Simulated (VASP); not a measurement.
A run of VASP 6.6.1 is set up as follows.

File INCAR:

```
SYSTEM = C
ALGO = Normal
AMIX = 0.2
EDIFF = 1E-7
ENCUT = 520
GGA = PE
ISIF = 2
ISMEAR = 0
LASPH = .TRUE.
LCHARG = .FALSE.
LREAL = .FALSE.
LWAVE = .FALSE.
NBANDS = 11
NELM = 100
PREC = Accurate
SIGMA = 0.02
```

The input KPOINTS:

```
k-points
0
G
  14 14 14
  0 0 0
```

POSCAR

```
C                                       
1.0
    0.0000000000      1.7314139851      1.7314139851
    1.7314139851      0.0000000000      1.7314139851
    1.7314139851      1.7314139851      0.0000000000
  C             
     2
Direct
     0.0000000000000000    0.0000000000000000    0.0000000000000000
     0.2500000000000000    0.2500000000000000    0.2500000000000000
```

Potentials or basis: VASP PAW PBE potentials, release 64 (C).

Launch:

```bash
$ cat potpaw_PBE.64/C/POTCAR > POTCAR
$ mpirun -np 1 vasp_std > vasp.out
```

Task: What does it give for the pressure?

Result: 48.7 GPa.

Task: Estimate the band gap on the k mesh.

Result: 4.33 eV, indirect (least direct gap 5.84 eV).

Caveat: the pressure on the cell as given is tens of GPa. A k mesh can miss the band edges.

Time and hardware: the PBE single point behind this (2 atoms in its input) took 8.4 s (wall time) on one MPI rank of AMD EPYC 7R13 (Zen 3). The host was shared with other jobs, which can slow a run.
